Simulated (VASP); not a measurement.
# MnAu (Pm-3m) in VASP: settings compared, part 2 of 2

VASP 6.6.1. The steps go on from the part before.

### Step 3. Single point, PBE, collinear spin, ferromagnetic start

The input, run.py:

```python
from ase import Atoms
from ase.calculators.vasp import Vasp
from ase.dft.bandgap import bandgap

atoms = Atoms(
    ['Au', 'Mn'],
    cell=[[3.20775807, 0.0, 0.0], [0.0, 3.20775807, 0.0], [0.0, 0.0, 3.20775807]],
    scaled_positions=[[0.0, 0.0, 0.0], [0.5, 0.5, 0.5]],
    pbc=True,
)
atoms.set_initial_magnetic_moments([0.0, 4.0])
calc = Vasp(
    directory='calc',
    xc='pbe',
    pp='PBE',
    setups='minimal',
    prec='Accurate',
    encut=500,
    ediff=1e-06,
    ismear=0,
    sigma=0.02,
    lreal=False,
    lasph=True,
    nelm=100,
    algo='Fast',
    isif=2,
    lwave=False,
    lcharg=False,
    ispin=2,
    lorbit=11,
    lmaxmix=4,
    kpts=[8, 8, 8],
    gamma=True,
    nbands=20,
)
atoms.calc = calc

print('energy (eV):', atoms.get_potential_energy())
print('free energy (eV):', atoms.get_potential_energy(force_consistent=True))
print('forces (eV/A):')
print(atoms.get_forces())
print('stress (eV/A^3, Voigt):', atoms.get_stress())
print('Fermi level (eV):', calc.get_fermi_level())
print('moment (muB):', atoms.get_magnetic_moment())
print('site moments (muB):', atoms.get_magnetic_moments())
gap, top, bottom = bandgap(calc)
print('band gap (eV):', gap, 'from (spin, k, band)', top, 'to', bottom)
```

Potentials or basis: VASP PAW PBE potentials, release 64 (Au, Mn).

Started as:

```
python run.py
```

Hardware: 1 thread of Intel Xeon Platinum 8488C (Sapphire Rapids), shared host.

Results (log left out):

```yaml
Free_energy: -12.2194 eV
Pressure: 0.4 GPa
Band_gap_on_the_k_mesh: none (metal or under the smearing width)
Net_moment: 4.05 μB per cell
Site_moments: Au +0.04; Mn +3.86 μB
Valence_electrons_inside_the_program's_atomic_spheres: Au 9.73; Mn 5.45
```

Levels at points of the mesh, in eV from the Fermi level:
Spin up:
| k point | band 7 | band 8 | band 9 | band 10 | band 11 | band 12 | band 13 | band 14 | band 15 | band 16 |
| --- | --- | --- | --- | --- | --- | --- | --- | --- | --- | --- |
| (0.00, 0.00, 0.00) | -2.43 | -2.43 | -1.55 | -1.55 | -1.55 | 6.20 | 6.20 | 6.20 | 11.48 | 13.25 |
| (0.50, 0.00, 0.00) | -3.42 | -2.72 | -2.72 | -2.22 | -2.21 | -1.33 | 12.06 | 12.06 | 12.13 | 12.91 |
| (0.50, 0.50, 0.00) | -2.34 | -1.98 | -1.32 | -1.32 | -0.89 | -0.89 | 2.42 | 5.03 | 12.86 | 12.86 |
| (0.50, 0.50, 0.50) | -3.03 | -3.03 | -1.96 | -1.96 | 3.21 | 5.48 | 5.48 | 5.48 | 5.48 | 6.90 |
Spin down:
| k point | band 3 | band 4 | band 5 | band 6 | band 7 | band 8 | band 9 | band 10 | band 11 | band 12 |
| --- | --- | --- | --- | --- | --- | --- | --- | --- | --- | --- |
| (0.00, 0.00, 0.00) | -5.97 | -3.99 | -3.99 | -3.99 | 0.83 | 0.83 | 1.79 | 1.79 | 1.79 | 6.65 |
| (0.50, 0.00, 0.00) | -4.53 | -4.53 | -3.96 | -3.72 | -2.13 | 0.00 | 0.54 | 0.54 | 1.37 | 2.36 |
| (0.50, 0.50, 0.00) | -4.79 | -4.79 | -3.02 | -1.52 | -0.56 | -0.56 | 1.15 | 1.83 | 1.83 | 2.12 |
| (0.50, 0.50, 0.50) | -5.69 | -2.97 | -2.97 | -1.26 | -1.26 | -1.26 | 2.16 | 2.16 | 3.13 | 6.79 |

The run has no spin-orbit coupling, so splittings on Au are missing.

### Step 4. Single point, PW91+D4, collinear spin, ferrimagnetic start

The input, run.py:

```python
from ase.calculators.vasp import Vasp
from ase.dft.bandgap import bandgap
from ase.io import read

atoms = read('MnAu.cif')
atoms.set_initial_magnetic_moments([0.0, 0.0, 4.0, -2.0])
calc = Vasp(
    directory='calc',
    pp='PBE',
    setups='recommended',
    prec='Accurate',
    encut=520,
    ediff=1e-06,
    ismear=0,
    sigma=0.01,
    lreal=False,
    lasph=True,
    nelm=120,
    algo='Fast',
    isif=2,
    lwave=False,
    lcharg=False,
    ispin=2,
    lorbit=11,
    lmaxmix=4,
    gga='91',
    ivdw=13,
    vdw_s6=1.0,
    vdw_s8=0.77283111,
    vdw_a1=0.39581542,
    vdw_a2=4.93405761,
    kpts=[6, 6, 8],
    gamma=True,
    nbands=36,
)
atoms.calc = calc

print('energy (eV):', atoms.get_potential_energy())
print('free energy (eV):', atoms.get_potential_energy(force_consistent=True))
print('forces (eV/A):')
print(atoms.get_forces())
print('stress (eV/A^3, Voigt):', atoms.get_stress())
print('Fermi level (eV):', calc.get_fermi_level())
print('moment (muB):', atoms.get_magnetic_moment())
print('site moments (muB):', atoms.get_magnetic_moments())
gap, top, bottom = bandgap(calc)
print('band gap (eV):', gap, 'from (spin, k, band)', top, 'to', bottom)
```

The input, MnAu.cif:

```cif
data_MnAu
_cell_length_a 4.53645497
_cell_length_b 4.53645497
_cell_length_c 3.20775807
_cell_angle_alpha 90.00000000
_cell_angle_beta 90.00000000
_cell_angle_gamma 90.00000000
_space_group_name_H-M_alt 'P1'
_space_group_name_Hall 'P 1'
_space_group_IT_number 1
loop_
_space_group_symop_operation_xyz
'x,y,z'
loop_
_atom_site_label
_atom_site_type_symbol
_atom_site_symmetry_multiplicity
_atom_site_Wyckoff_symbol
_atom_site_fract_x
_atom_site_fract_y
_atom_site_fract_z
_atom_site_occupancy
Au1 Au 1 a 0.0000000000 0.0000000000 0.0000000000 1
Au2 Au 1 a 0.5000000000 0.5000000000 0.0000000000 1
Mn1 Mn 1 a 0.5000000000 0.0000000000 0.5000000000 1
Mn2 Mn 1 a 0.0000000000 0.5000000000 0.5000000000 1
```

Potentials or basis: VASP PAW PBE potentials, release 64 (Au, Mn_pv).

Started as:

```
python run.py
```

The program printed:

```text
energy (eV): -25.38756626
free energy (eV): -25.3876565
forces (eV/A):
[[0. 0. 0.]
 [0. 0. 0.]
 [0. 0. 0.]
 [0. 0. 0.]]
stress (eV/A^3, Voigt): [ 0.01898706  0.01898706  0.01857939 -0.         -0.         -0.        ]
Fermi level (eV): 8.52195526
moment (muB): 0.0001098
site moments (muB): [ 0.    0.    3.79 -3.79]
band gap (eV): 0.0 from (spin, k, band) (None, None, None) to (None, None, None)
```

OUTCAR:

```text
ENCUT = 520.000000
   EDIFF = 1.00e-06
   GGA = 91
   PREC = Accurate
   ISIF = 2
   ISMEAR = 0
   ISPIN = 2
[... 2172 lines left out ...]
    1        0.673   0.399   8.655   9.727
    2        0.673   0.399   8.655   9.727
    3        0.270   6.208   4.950  11.428
    4        0.270   6.208   4.950  11.428
--------------------------------------------------
tot          1.887  13.213  27.210  42.309

 magnetization (x)

# of ion       s       p       d       tot
------------------------------------------
    1        0.000   0.000   0.000   0.000
    2        0.000   0.000   0.000   0.000
    3        0.018   0.032   3.740   3.790
    4       -0.018  -0.032  -3.740  -3.790
--------------------------------------------------
tot          0.000  -0.000   0.000   0.000
```

INCAR:

```text
ENCUT = 520.000000
SIGMA = 0.010000
VDW_S6 = 1.000000
VDW_S8 = 0.772831
VDW_A1 = 0.395815
VDW_A2 = 4.934058
EDIFF = 1.00e-06
ALGO = Fast
GGA = 91
PREC = Accurate
ISIF = 2
ISMEAR = 0
ISPIN = 2
LMAXMIX = 4
LORBIT = 11
NBANDS = 36
NELM = 120
IVDW = 13
LASPH = .TRUE.
LCHARG = .FALSE.
LWAVE = .FALSE.
LREAL = .FALSE.
MAGMOM = 2*0.0000 1*4.0000 1*-2.0000
```

What came out:

```
Free energy                                           : -25.3877 eV
Pressure                                              : -3.0 GPa
Band gap on the k mesh                                : none (metal or under the smearing width)
Net moment                                            : 0.00 μB per cell
Site moments                                          : Au +0.00; Mn +3.79, -3.79 μB
Valence electrons inside the program's atomic spheres : Au 9.73; Mn 11.43
Dispersion energy per atom                            : -0.368 eV
```

Levels at points of the mesh, in eV from the Fermi level:
Spin up:
```tsv
k point	band 22	band 23	band 24	band 25	band 26	band 27
(0.00, 0.00, 0.00)	-1.35	-0.74	-0.74	0.02	0.80	1.20
(0.50, 0.00, 0.00)	-2.30	-1.35	0.09	0.34	0.55	0.83
(0.50, 0.50, 0.00)	-2.40	-2.20	-2.20	-1.91	0.41	0.73
(0.00, 0.00, 0.50)	-2.25	-1.42	-0.37	-0.37	0.11	0.94
(0.50, 0.00, 0.50)	-1.83	-1.74	0.09	0.15	0.56	0.84
(0.50, 0.50, 0.50)	-0.85	-0.79	-0.79	-0.49	0.16	0.16
```
Spin down:
```
           k point  band 21  band 22  band 23  band 24  band 25  band 26  band 27  band 28
(0.00, 0.00, 0.00)    -1.35    -1.35    -0.74    -0.74     0.02     0.80     1.20     1.64
(0.50, 0.00, 0.00)    -2.32    -2.30    -1.35     0.09     0.34     0.55     0.83     1.62
(0.50, 0.50, 0.00)    -2.40    -2.40    -2.20    -2.20    -1.91     0.41     0.73     0.82
(0.00, 0.00, 0.50)    -2.84    -2.25    -1.42    -0.37    -0.37     0.11     0.94     2.04
(0.50, 0.00, 0.50)    -2.30    -1.83    -1.74     0.09     0.15     0.56     0.84     1.60
(0.50, 0.50, 0.50)    -1.36    -0.85    -0.79    -0.79    -0.49     0.16     0.16     1.08
```

Caveat: the PAW data sets were made with another functional, which shifts forces and pressure a little; pairwise dispersion overbinds metals, which lowers pressure and volume. Spin-orbit coupling is left out, which matters for the levels of Au.
